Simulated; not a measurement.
The system is BaMn2Sb2.

```
Ba Sb Mn
1.0
    -2.26515    2.26515    6.47191
     2.26515   -2.26515    6.47191
     2.26515    2.26515   -6.47191
Ba Sb Mn
1 2 2
Direct
  0.00000 0.00000 0.00000
  0.36377 0.36377 0.00000
  0.63623 0.63623 0.00000
  0.25000 0.75000 0.50000
  0.75000 0.25000 0.50000
```

The cell is a database's computed one.

Base run:

| Item | Value |
| --- | --- |
| Program | unnamed code |
| Functional | PBE |
| Potentials or basis | built-in PAW |
| Cutoff | 420 eV (not typed: the program's choice for these potentials) |
| k mesh | 7 × 7 × 7 |
| Occupations | fermi-dirac, width 0.05 eV |
| Spin | collinear spin, ferromagnetic start |
| Starting moments | [0.0, 0.0, 0.0, 1.0, 1.0] μB |
| Fixed moment | 2 μB |

Its results: pressure -7.7 GPa; site moments Ba -0.08; Sb -0.10; Mn +1.31 μB; largest force 1.351 eV/Å.

Problem. After a change of settings the same cell gave: pressure 20.1 GPa; site moments Ba +0.70; Sb +0.64; Mn +4.75 μB; largest force 3.363 eV/Å. Which change was it?
A. fixed moment from 2 μB to 6 μB; moments at the start from [0.0, 0.0, 0.0, 1.0, 1.0] to [0.0, 0.0, 0.0, 3.0, 3.0]
B. fixed moment from 2 μB to 16 μB; moments at the start from [0.0, 0.0, 0.0, 1.0, 1.0] to [0.0, 0.0, 0.0, 8.0, 8.0]
C. fixed moment from 2 μB to 8 μB; moments at the start from [0.0, 0.0, 0.0, 1.0, 1.0] to [0.0, 0.0, 0.0, 4.0, 4.0]
D. fixed moment from 2 μB to 4 μB; moments at the start from [0.0, 0.0, 0.0, 1.0, 1.0] to [0.0, 0.0, 0.0, 2.0, 2.0]

Solution. B.

Caveats: the total moment is fixed, so each spin has its own Fermi level; only a ferromagnetic start was run, and an antiferromagnetic order may lie lower in energy; forces of over 1 eV/Å show positions far from the minimum, so gaps and moduli don't describe the material at rest; the thresholds are loose for stress.

Run times: 7 timed runs behind this (PBE single point; inputs of 5 atoms) took 18 to 34 s of wall time each (median 23 s), on 2 threads of Arm Neoverse V2. Launch command: `dft run input.yaml --threads 2 --pin off --max-ram 5632MiB --backend cpu --events-out ev --progress --plain --runs-dir out`. The hosts were shared with other jobs. The program was a development build.
